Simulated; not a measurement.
CrPdO2: single point with PBE

The system is CrPdO2.

```
CELL_PARAMETERS angstrom
1.47206 0.84989 6.01940
-1.47206 0.84989 6.01940
0.00000 -1.69978 6.01940
ATOMIC_POSITIONS crystal
Pd 0.00000 0.00000 0.00000
Cr 0.50000 0.50000 0.50000
O 0.11133 0.11133 0.11133
O 0.88867 0.88867 0.88867
```

The cell is a database's computed one.

* Program: an electronic-structure code
* Task: single point
* Functional: PBE
* Potentials or basis: built-in PAW
* Cutoff: 420 eV (not typed: the program's choice for these potentials)
* k mesh: 10 × 10 × 10
* Occupations: gaussian, width 0.05 eV
* Spin: collinear spin, ferromagnetic start
* Starting moments: [0.0, 3.0, 0.0, 0.0] μB

```
Pressure               : 3.7 GPa
Largest force          : 0.146 eV/Å
Band gap on the k mesh : none (metal or under the smearing width)
Net moment             : 2.80 μB per cell
Absolute moment        : 2.96 μB per cell
Site moments           : Pd -0.03; Cr +2.31; O +0.01 μB
```

Forces in eV/Å, atoms in the order of the input:
```
Pd   0.000  0.000  0.000
Cr   0.000  0.000  0.000
O    0.000  0.000  0.146
O    0.000  0.000 -0.146
```

Stress tensor (GPa, compression positive):
```
3.47 0.00 0.00
0.00 3.47 0.00
0.00 0.00 4.07
```

Levels at points of the mesh, in eV from the Fermi level:
Spin up:
```tsv
k point	band 21	band 22	band 23	band 24	band 25	band 26
(0.00, 0.00, 0.00)	-1.62	-1.13	-1.13	-0.73	2.80	3.04
(0.00, 0.00, -0.50)	-0.58	-0.44	-0.35	0.73	2.46	2.75
(0.00, -0.50, -0.50)	-0.57	-0.44	-0.40	0.68	2.72	3.00
(-0.50, -0.50, -0.50)	-1.29	-0.74	-0.74	-0.19	2.79	2.79
```
Spin down:
```
              k point  band 18  band 19  band 20  band 21  band 22  band 23  band 24  band 25
   (0.00, 0.00, 0.00)    -2.33    -2.33    -1.38    -1.38     1.68     1.70     1.70     3.49
  (0.00, 0.00, -0.50)    -1.88    -1.19    -0.48     0.74     1.17     2.68     2.70     3.63
 (0.00, -0.50, -0.50)    -2.40    -1.48    -0.48     0.13     1.89     2.71     2.74     3.38
(-0.50, -0.50, -0.50)    -2.33    -2.33    -0.75    -0.75     1.68     1.68     2.60     4.03
```

Wall time 4.1 s on 2 threads of AMD EPYC 9R45 96-Core Processor (Zen 5) (shared host), peak memory 0.57 GiB.

Caveat: the pressure holds a Pulay correction of +0.6 GPa for the finite cutoff; a cell with one magnetic atom can't hold antiferromagnetic order, which such compounds often take; semilocal functionals often make such compounds metallic where correlation or magnetic order opens a gap, which also shifts bond lengths. With open d or f shells a metallic result of PBE can be an artefact of self-interaction; +U or a hybrid may open a gap.
